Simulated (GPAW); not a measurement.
Crystal: HfS2.

```
Hf S
1.0
     3.63966    0.00000    0.00000
    -1.81983    3.15204    0.00000
     0.00000    0.00000    6.05556
Hf S
1 2
Direct
  0.00000 0.00000 0.00000
  0.33333 0.66667 0.23605
  0.66667 0.33333 0.76395
```

The cell is a database's computed one.

Base run:

| Property | Result |
| --- | --- |
| Program | GPAW 26.7.0 |
| Functional | PBE |
| Potentials or basis | GPAW PAW data sets (gpaw-data 1.2.1) |
| Cutoff | 600 eV |
| Basis | pw |
| k mesh | 8 × 8 × 5 |
| Occupations | fermi-dirac, width 0.05 eV |
| Spin | no spin polarisation |

Its results: band gap on the k mesh 1.21 eV, indirect (least direct gap 1.92 eV); pressure 2.0 GPa; largest force 0.244 eV/Å.

Question: The run is repeated on the same cell with these changes: functional from PBE to LDA; potentials or basis from GPAW PAW data sets (gpaw-data 1.2.1) to the program's PAW data sets (release 1.2.1) made for this functional. What comes out?

Answer: Band gap on the k mesh 1.06 eV, indirect (least direct gap 1.76 eV); pressure -3.9 GPa; largest force 0.205 eV/Å.

Caveats: spin-orbit coupling is left out, which moves the levels of the heavy elements; this functional lacks dispersion, which binds the layers, so the pressure and a relaxed spacing across them are unreliable (some runs).

Wall time of the runs with 3 atoms in the input: LDA band structure, 76 s; PBE band structure, 79 s. They ran on one thread of Arm Neoverse V2. This isn't a like-for-like benchmark. The hosts were shared, so the times are rough.
